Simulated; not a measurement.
# SnSb: a relaxation

Aim: a sound relaxation of SnSb. The structure is shown as the input types it.

Method: DFT, r2SCAN, PAW with the program's default frozen-core files, scalar-relativistic.

**1. The structure to begin with**

It takes space group Fm-3m (No. 225, cubic). Conventional cell: a = 6.130 Å, b = 6.130 Å, c = 6.130 Å, α = 90.00°, β = 90.00°, γ = 90.00°. Sn (site symmetry m-3m) has 6 Sb at 3.06 Å as nearest neighbours. Sb (site symmetry m-3m) is surrounded by 6 Sn at 3.06 Å.

Structure file:

```xyz
2
Lattice="0.0000 3.0650 3.0650 3.0650 0.0000 3.0650 3.0650 3.0650 0.0000" Properties=species:S:1:pos:R:3 pbc="T T T"
Sn    0.0000    0.0000    0.0000
Sb    3.0650    3.0650    3.0650
```

**2. The run**

Input file input.yaml:

```yaml
crystal:
  lattice:
    - [0.0, 3.065, 3.065]
    - [3.065, 0.0, 3.065]
    - [3.065, 3.065, 0.0]
  atoms:
    - { symbol: Sn, position: [0.0, 0.0, 0.0] }
    - { symbol: Sb, position: [0.5, 0.5, 0.5] }
kpoints:
  mp_grid: { grid: [9, 9, 9] }
scf:
  occupations: { method: fermi_dirac, width: 0.05 }
  max_iter: 3
hamiltonian:
  xc: r2scan
  pseudopotentials: { kind: paw }
output:
  forces: true
  stress: true
  efg: { contact_densities: true }
relax:
  f_tol: 0.005
  max_steps: 80
  cell: {}
```

On the command line:

```console
dft run input.yaml --threads 1 --pin off --max-ram 2048MiB --backend cpu --events-out ev --progress --plain --runs-dir out
```

What it wrote:

```text
The last accepted step is kept in <dir> (removed where the run ends without a failure and the disk answers)
Sn, Sb: output.efg is read without spin–orbit coupling, which moves field gradients at and beside such atoms by some per cent and up to a factor of two; PAW files take it under magnetization.noncollinear and magnetization.spin_orbit
Engine: dft
Pseudopotentials: kind: paw
Pseudopotential: Sn, paw, valence charge 14, recommended cutoff 500 eV (meta_gga)
Pseudopotential: Sb, paw, valence charge 15, recommended cutoff 500 eV (meta_gga)
Functional definition: r2SCAN
  parameter k0 = 0.174
  parameter k1 = 0.065
  parameter a1 = 4.9479
  exchange = r2scan_x(k0 = k0, k1 = k1, a1 = a1)
  correlation = r2scan_c
Crystal: 2 atoms, lattice volume = 57.587 Å³
Basis set: ecut = 500 eV, 1459 PW (Γ), exchange–correlation on 128×128×128 points (64 copies of the dense FFT grid, shifted against one another)
Bands: 19, of which v1, the nominal top of the filled ones, is band 15 counted from 1 (14 counted from 0)
Symmetry: 48 space group operations
Space group: Fm-3m (ITA 225), of the structure as read, at distance tolerance 3.9e-5 Å
k-points: 35 of 729
Non-local potential: Sn, projectors of the file, l = 0: 2, l = 1: 2, l = 2: 2, l = 3: 2
Non-local potential: Sb, projectors of the file, l = 0: 2, l = 1: 2, l = 2: 2, l = 3: 2
PAW form: soft (Blöchl's): semilocal exchange-correlation on the pseudo side does not see the compensation charge
PAW frozen core: Sn, regenerated for the run's functional (the file was generated under x = pbe(κ = 0.804, μ = 0.2195149727645171), c = pbe(β = 0.06672455060314922))
PAW frozen core: Sb, regenerated for the run's functional (the file was generated under x = pbe(κ = 0.804, μ = 0.2195149727645171), c = pbe(β = 0.06672455060314922))
PAW one-centre angular grid: Sn, 590 points (default); XC on 249 of its mesh's 2787 points in the sphere
PAW one-centre angular grid: Sb, 590 points (default); XC on 160 Gauss nodes
Initial density: superposition of atomic densities (neutral atoms: chi_scale 0, normalization atom), corrected by the library's trained network
Initial wavefunctions: pseudopotential atomic-orbital guess
Functional: x = r2scan, c = r2scan; τ floored in thin density (d = 2e-4 eV/Å³)
SCF iter   1: F=—  HF=-12537.683739 eV  |F-HF|=—  |Δ(HF+E_count)|=         —  Δρ=5.30e-3  dr2=6.55e-3  dr2_τ=1.10e-3  ethr=1.77e-3  ⟨swp⟩=1.1  Hψ=4300  notcnv=0
preconditioner: auto → Kerker (q_TF=auto, 2.434 Å⁻¹)  [metal: Δε(μ)=0.058 eV  Ē_g=9.415 eV  σ=0.050 eV  W_gap=0.28  n_scr=14 (ndim 8)  ℏωp=14.7 eV  f_vac=0.000  D(μ)=1.47/eV (n_scr^D=14)]
SCF iter   2: F=—  HF=-12537.700783 eV  |F-HF|=—  |Δ(HF+E_count)|=   1.70e-2  Δρ=2.80e-3  dr2=2.27e-3  dr2_τ=3.24e-5  ethr=2.26e-5  ⟨swp⟩=1.0  Hψ=2115  notcnv=0
SCF iter   3: F=—  HF=-12537.700993 eV  |F-HF|=—  |Δ(HF+E_count)|=   2.10e-4  Δρ=6.83e-4  dr2=1.56e-4  dr2_τ=1.29e-5  ethr=7.84e-6  ⟨swp⟩=1.0  Hψ=1489  notcnv=0
Error: did not converge after 3 iterations: dr2 = 1.56e-4 (threshold 1.00e-7), under the density mixer `msr1`, which `scf.mixing.algorithm: auto` chose by the deck's other keys (type `scf.mixing.algorithm: msr1` to keep it); raise `scf.max_iter`, which need not help a stalled SCF, or adjust the mixing (`scf.mixing`) or, under a smearing, its width (`scf.occupations.width`, in either direction: another width is another result); this SCF holds its density and magnetisation to the symmetry operations that it keeps, and cannot end on a state that breaks one of them: if the state sought breaks one, re-run with `crystal.symmetry.detect: false`, without `crystal.symmetry.time_reversal: true`, on a non-collinear deck whose state breaks time reversal, with `crystal.symmetry.time_reversal: false` beside it (there exact exchange or a DFT+U term alone can polarise the run; a magnetic state wants starting moments), where the deck allows it (that run may end on another state, and need not converge either); this run sums exchange and correlation on more points than the dense box has (`basis.xc_grid`), where a deck that converges on the dense box may not converge: try another level (where the key is left out runs that use forces, runs that use the stress, dielectric runs by a finite field, finite-displacement phonons, runs of phonons.displacement_patterns under a GGA or a meta-GGA, phonons by method: dfpt, dielectric runs by the response, runs on support functions, runs on PAW files under a meta-GGA or a hybrid on one, runs at kind: all_electron or under a hybrid on a GGA, runs under a text's formulas of a gradient, and runs on PAW files that evaluate rPW86 or Becke's exchange or LYP's correlation can take a finer level, which can go by the root key accuracy; a number is taken as typed), or, where it is served, `1`, the dense box, on which forces and the stress change with where the atoms sit on the grid; a lower level also moves a field's Born charges, by the response (dielectric, § Limitations, in the input reference) or by a finite field; under a meta-GGA, try another mixer (`scf.mixing.algorithm: anderson` or `broyden`); mind that the stability of the state on which such a run converges can go unchecked at the default of `scf.lower_state_search`; see `basis.xc_grid`, Limitations — the other mixer that `auto` picks from is left to try (`scf.mixing.algorithm: broyden`); it can need more iterations, either can converge an SCF that the other leaves open, and the two can end on different states; the input reference at `scf.mixing.algorithm` says more, and from which start to try it
```

Wall time 4.5 s (1 thread of Arm Neoverse V1, shared host).

**3. What went wrong**

The SCF did not converge in 3 cycles. The density residual dr2 fell from 0.00655 to 1.6e-4 eV (threshold 1.0e-7) and was still falling. Its numbers are not properties of the system.

Look at the input: scf.max_iter is 3. The cap on SCF cycles is too low for this system: the loop was cut off before the input and output densities agreed.

What to do: delete scf.max_iter (the default then holds).

**4. Again, with the input mended**

input.yaml, as its differences from that of step 2:

```diff
@@ -12,3 +12,2 @@
   occupations: { method: fermi_dirac, width: 0.05 }
-  max_iter: 3
 hamiltonian:
```

On the command line:

```console
dft run input.yaml --threads 1 --pin off --max-ram 2048MiB --backend cpu --events-out ev --progress --plain --runs-dir out
```

Excerpt of the output:

```text
[...]
Basis set: ecut = 500 eV, 1459 PW (Γ), exchange–correlation on 128×128×128 points (64 copies of the dense FFT grid, shifted against one another)
[...]
k-points: 35 of 729
[...]
SCF iter   1: F=—  HF=-12537.684902 eV  |F-HF|=—  |Δ(HF+E_count)|=         —  Δρ=5.31e-3  dr2=6.62e-3  dr2_τ=1.10e-3  ethr=1.77e-3  ⟨swp⟩=6.3  Hψ=3490  notcnv=0
preconditioner: auto → Kerker (q_TF=auto, 2.434 Å⁻¹)  [metal: Δε(μ)=0.058 eV  Ē_g=9.415 eV  σ=0.050 eV  W_gap=0.28  n_scr=14 (ndim 8)  ℏωp=14.7 eV  f_vac=0.000  D(μ)=1.47/eV (n_scr^D=14)]
SCF iter   2: F=—  HF=-12537.700776 eV  |F-HF|=—  |Δ(HF+E_count)|=   1.59e-2  Δρ=2.79e-3  dr2=2.25e-3  dr2_τ=3.26e-5  ethr=2.28e-5  ⟨swp⟩=2.1  Hψ=1568  notcnv=0  defer=1
[...]
relax step   1: F+E_penalty+E_count = -12537.70100232 eV  Δ(F+E_penalty+E_count) = +0.000e0 eV  max|allowed force component| = 4.105e-29 eV/Å  Δτ_max = 0.0000 Å  P = +0.182 GPa  Ω = 57.587 Å³  (6 SCF iters, dr2 threshold 1.00e-7 eV, accepted)
[...]
relax step   2: F+E_penalty+E_count = -12537.70106115 eV  Δ(F+E_penalty+E_count) = -5.883e-5 eV  max|allowed force component| = 1.735e-29 eV/Å  Δτ_max = 0.0000 Å  P = -0.104 GPa  Ω = 57.885 Å³  energy of the carried Pulay correction = -1.257e-5 eV  (4 SCF iter
[...]
relax step   3: F+E_penalty+E_count = -12537.70110148 eV  Δ(F+E_penalty+E_count) = -4.033e-5 eV  max|allowed force component| = 2.662e-29 eV/Å  Δτ_max = 0.0000 Å  P = -0.000 GPa  Ω = 57.776 Å³  energy of the carried Pulay correction = -7.989e-6 eV  (4 SCF iter
[...]
SCF iter   4: F=—  HF=-12537.701111 eV  |F-HF|=—  |Δ(HF+E_count)|=  3.26e-10  Δρ=4.20e-7  dr2=6.13e-11  dr2_τ=8.02e-12  ethr=7.24e-12  ⟨swp⟩=2.0  Hψ=825  notcnv=0
SCF iter   5: F=-12537.701111 eV  HF=-12537.701111 eV  |F-HF|=3.64e-12  |Δ(HF+E_count)|=  1.64e-11  Δρ=7.64e-8  dr2=4.02e-12  dr2_τ=2.40e-14  ethr=1.00e-12  ⟨swp⟩=5.8  Hψ=2736  notcnv=0
[...]
relax step   4: F+E_penalty+E_count = -12537.70111117 eV  Δ(F+E_penalty+E_count) = -9.693e-6 eV  max|allowed force component| = 1.946e-29 eV/Å  Δτ_max = 0.0000 Å  P = -0.000 GPa  Ω = 57.776 Å³  stress off target by 3.42e-4 GPa  SCF on the basis re-selected at 
[...]
SCF converged after 5 iterations
Free energy (F): -12537.701111 eV
[...]
E sigma→0 (E₀):  -12537.695218 eV
[...]
Fermi energy:    9.906143 eV
[...]
  P = ⅓ Tr σ = -0.0003 GPa (-0.003 kbar)
[...]
--- Relaxed structure (3 steps of the walk, 3 accepted, 1 SCFs on fresh bases) ---
[...]
```

Wall time 22 s (1 thread of Arm Neoverse V1, shared host).

Both runs on one scale. The quantity is the density residual dr2, in eV.

| cycle | first try | second try |
| --- | --- | --- |
| 1 | 0.00655 | 0.00662 |
| 2 | 0.00227 | 0.00225 |
| 3 | 1.6e-4 | 1.6e-4 |
| 4 | - | 5.8e-6 |
| 5 | - | 9.2e-7 |
| 6 | - | 3.1e-8 |

**5. Summary of results**

| quantity | value |
| --- | --- |
| first try | not converged |
| cause | too low a cap on iterations |
| second try | converged |
| energy (zero set by the potentials) | -12537.7011 eV |
| pressure | 0.00 GPa |
| gap on the mesh | none (metal on this mesh) |
| largest force | 0.000 eV/Å |

With the input mended the run converges.
